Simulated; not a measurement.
# GaP: experiment and calculation

**Measured values to compare with.**

From “Selective Growth of GaP Crystals on CMOS-Compatible Si Nanotip Wafers by Gas Source Molecular Beam Epitaxy”, 2024, pmc:10995952, for a bulk crystal of GaP: lattice constant a 5.4505 Å.

From “Stacking defects in GaP nanowires: Electronic structure and optical properties”, 2018, arxiv:1810.01194, for a bulk crystal of GaP at 10 K: band gap 2.34 eV (indirect).

From “Phosphorous dimerization in GaP at high pressure”, 2017, arxiv:1709.06667, for a bulk crystal of GaP: bulk modulus 87.5 ± 0.6 GPa.

How close the calculation comes is told below.

These are results of DFT r2SCAN, scalar-relativistic, plane waves, PAW, not measurements.

Settings: cutoff 500 eV, Γ-centred mesh 8×8×8 on the computed 2-atom cell, Gaussian smearing of 0.02 eV; no spin polarisation.

Relaxed structure, symmetry kept:

```
Ga P
1.0
     0.00000    2.72525    2.72525
     2.72525    0.00000    2.72525
     2.72525    2.72525    0.00000
Ga P
1 1
Direct
  0.00000 0.00000 0.00000
  0.25000 0.25000 0.25000
```

```json
{"Space group": "F-43m (No. 216)", "Volume per atom": "20.24 Å³", "Formation energy from the elements' standard states (uncorrected)": "-0.525 eV/atom", "Generalised Kohn–Sham band gap": "1.84 eV, indirect from Γ to (0.000, 0.424, 0.424)", "Löwdin character of the top 1 eV of the valence band": "P 3p 78 %, Ga 4p 19 %", "Löwdin character of the lowest 1 eV of the conduction band": "Ga 4p 32 %, Ga 4s 21 %, P 3p 19 %, P 3s 15 %, unprojected 13 %", "Electron masses at the edge by Cartesian direction of the standard setting (m_e; degenerate bands sorted by energy; no spin-orbit coupling)": "x: 1.0; y: 0.23; z: 0.23", "Hole masses at the edge by Cartesian direction of the standard setting (m_e; degenerate bands sorted by energy; no spin-orbit coupling)": "x: 0.37, 0.37, 0.13; y: 0.37, 0.37, 0.13; z: 0.37, 0.37, 0.13", "Bulk modulus": "88 GPa", "Its pressure derivative": "4.4", "Bader charges (e)": "Ga (1 in the cell) 0.91, P (1 in the cell) -0.91"}
```

A measured lattice constant a of GaP is 5.4505 Å (quoted in the paper above); the calculated 5.451 Å misses it by 0.0 %. The calculation is for 0 K without zero-point motion. A measured band gap of GaP is 2.34 eV (indirect; 10 K; quoted in the paper above); the calculated 1.84 eV misses it by -0.50 eV. Kohn–Sham gaps of semilocal functionals fall short of measured ones as a rule; spin-orbit coupling, left out here, would usually lower the calculated gap of a compound with heavy elements. Against the measured bulk modulus of GaP, 87.5 GPa (the paper above), the calculated 88 GPa is off by +0.3 %.

Cost: 12 of the runs behind this (inputs of 2 to 4 atoms) needed 3.1 to 46 s of wall time each (median 5.3 s), on one thread of Arm Neoverse V1 or Intel Xeon Platinum 8488C (Sapphire Rapids), where recorded. Of these: r2SCAN single point (8 runs), 3.1 to 31 s each; r2SCAN cell relaxation, 9.9 s. Each time covers all that its run computed. Some hosts were shared with other jobs. The program was a development build.
